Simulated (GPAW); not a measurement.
Write an ASE script for GPAW 26.7.0 that does the following.

| Property | Result |
| --- | --- |
| Task | equation of state |
| Functional | r2SCAN |
| Potentials or basis | GPAW PAW data sets (gpaw-data 1.2.1) |
| Cutoff | 800 eV |
| Basis | pw |
| k mesh | 9 × 9 × 9 |
| Occupations | fermi-dirac, width 0.05 eV |
| Spin | collinear spin, ferromagnetic start |
| Starting moments | [2.0, 0.0] μB |
| Hubbard terms | Co d U = 5 eV |
| Maxiter | 150 |
| Eos scales | [0.94, 0.96, 0.98, 1.0, 1.02, 1.04, 1.06] |

The structure of CoO lies in POSCAR:

```
CoO
1.0
    0.0000000000      2.1315000000      2.1315000000
    2.1315000000      0.0000000000      2.1315000000
    2.1315000000      2.1315000000      0.0000000000
Co O
1 1
Direct
    0.0000000000      0.0000000000      0.0000000000
    0.5000000000      0.5000000000      0.5000000000
```

One way to write it, as run:

run.py

```python
from ase.eos import EquationOfState
from ase.io import Trajectory, read
from ase.units import GPa
from gpaw import GPAW, PW

atoms = read('POSCAR')
atoms.set_initial_magnetic_moments([2.0, 0.0])

traj = Trajectory('eos.traj', 'w')
volumes, energies = [], []
for x in [0.94, 0.96, 0.98, 1.0, 1.02, 1.04, 1.06]:
    a = atoms.copy()
    a.set_cell(atoms.cell * x**(1 / 3), scale_atoms=True)
    calc = GPAW(mode=PW(800),
                xc='MGGA_X_R2SCAN+MGGA_C_R2SCAN',
                kpts={'size': (9, 9, 9), 'gamma': True},
                occupations={'name': 'fermi-dirac', 'width': 0.05},
                setups={'Co': ':d,5.0'},
                nbands=17,
                convergence={'density': 1e-05, 'energy': 1e-05},
                maxiter=150,
                txt=f'eos-{x:.2f}.txt')
    a.calc = calc
    energies.append(a.get_potential_energy(force_consistent=True))
    volumes.append(a.get_volume())
    p = -a.get_stress()[:3].mean() / GPa
    calc.write(f'eos-{x:.2f}.gpw')
    traj.write(a)
    print(f'{x:.2f} {volumes[-1]:10.4f} A^3 {energies[-1]:14.6f} eV {p:9.3f} GPa', flush=True)

v0, e0, B = EquationOfState(volumes, energies, eos='birchmurnaghan').fit()
print(f'V0 = {v0:.4f} A^3, E0 = {e0:.6f} eV, B0 = {B / GPa:.2f} GPa')
```

Potentials or basis: GPAW PAW data sets (gpaw-data 1.2.1), pw.

Launch:

```bash
$ OMP_NUM_THREADS=1 python run.py
```

It gave:

```yaml
Equilibrium_volume: "9.54 Å³/atom (rough: see the caveat)"
Bulk_modulus: 206 GPa (rough)
```

Caveat: the PAW data sets were made with another functional, which shifts forces and pressure a little.

It took 9 min on 1 thread of Arm Neoverse V1 (shared host), peak memory 0.84 GiB.
